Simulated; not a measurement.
**Kick test of a cell of TiMo**

The structure comes from a generated guess, relaxed at this level; another structure or a mixture of phases may lie lower.

The calculation used DFT PBE, scalar-relativistic, plane waves, PAW. Plane waves to 420 eV, a k mesh through Γ of 18×18×18 on the computed 2-atom cell and Gaussian smearing (0.10 eV); no spin polarisation.

The cell below (2 atoms, space group Pm-3m (No. 221)) is relaxed within its symmetry.

```
Ti Mo
1.0
     3.16491    0.00000    0.00000
     0.00000    3.16491    0.00000
     0.00000    0.00000    3.16491
Ti Mo
1 1
Direct
  0.50000 0.50000 0.50000
  0.00000 0.00000 0.00000
```

For the test a repeat of it with 4 atoms (edges 3.16, 3.16, 6.33 Å) was strained at random (σ = 1.5 % a component), the atoms were moved at random (σ = 0.15 Å), and all was relaxed again on a coarse 8×8×4 mesh (in the run’s order of axes) with 0.20 eV smearing, with no symmetry imposed.

Question: What happens?

Answer: It returns, within 1 meV/atom of the unmoved cell on that mesh and with the same symmetry when read at 0.1 Å. No instability shows in this cell; modes of other wave vectors, which need another repeat, aren't tested. Another cell of TiMo relaxed alike, in Cmmm (a Materials Project cell), lies 47 meV/atom lower, so this cell isn't the stable form at this level.

Wall-clock times, where recorded: PBE single point (4 atoms), 3.9 s; PBE cell relaxation (3 runs, 2 to 4 atoms), 46 s to 3 min each. They ran on one thread of Intel Xeon at 2.7 GHz. Each time covers all that its run computed. The hosts were shared, so the times are rough. The program was a development build.
